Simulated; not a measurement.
Wanted: the native input for a run.

```
Task                                : band structure
Functional                          : r2SCAN
Potentials or basis                 : built-in PAW
Cutoff                              : 500 eV (not typed: the program's choice for these potentials)
k mesh                              : 7 × 7 × 7
Occupations                         : fermi-dirac, width 0.05 eV
Spin                                : spin-orbit coupling, no magnetisation
Path                                : [["G", "X", "W", "K", "G", "L", "U", "W", "L", "K"], ["U", "X"]]
Points for each segment of the path : 14
```

Crystal: Sn2Pt.

```xyz
3
Lattice="0.0000 3.2125 3.2125 3.2125 0.0000 3.2125 3.2125 3.2125 0.0000" Properties=species:S:1:pos:R:3 pbc="T T T"
Pt    0.0000    0.0000    0.0000
Sn    4.8187    4.8187    4.8187
Sn    1.6062    1.6062    1.6062
```

One way to write it, as run:

input.yaml

```yaml
crystal:
  lattice:
    - [0.0, 3.2125, 3.2125]
    - [3.2125, 0.0, 3.2125]
    - [3.2125, 3.2125, 0.0]
  atoms:
    - { symbol: Pt, position: [0.0, 0.0, 0.0] }
    - { symbol: Sn, position: [0.75, 0.75, 0.75] }
    - { symbol: Sn, position: [0.25, 0.25, 0.25] }
hamiltonian:
  xc: r2scan
  pseudopotentials: { kind: paw_fr }
magnetization:
  noncollinear: true
  spin_orbit: true
kpoints:
  mp_grid: { grid: [7, 7, 7] }
  band_path:
    path:
      - [[0.0, 0.0, 0.0], [0.5, 0.0, 0.5], [0.5, 0.25, 0.75], [0.375, 0.375, 0.75], [0.0, 0.0, 0.0], [0.5, 0.5, 0.5], [0.625, 0.25, 0.625], [0.5, 0.25, 0.75], [0.5, 0.5, 0.5], [0.375, 0.375, 0.75]]
      - [[0.625, 0.25, 0.625], [0.5, 0.0, 0.5]]
    npoints: 14
scf:
  occupations: { method: fermi_dirac, width: 0.05 }
  n_extra_bands: 7
output:
  forces: true
  stress: true
  eigenvalues: true
  fatbands: false
```

Potentials or basis: built-in PAW.

Command:

```bash
$ dft run input.yaml --threads 2 --pin off --max-ram 5632MiB --backend cpu --events-out ev --progress --plain --runs-dir out
```

It gave:

```yaml
Pressure: 2.5 GPa
Band_gap_on_the_k_mesh: none (metal or under the smearing width)
```

Caveat: the PAW data sets come from PBE, with cores solved anew for the run's functional, which leaves a small shift of forces and pressure.

It took 65 s on 2 threads of Arm Neoverse V2, with other jobs on the host, peak memory 1 GiB.
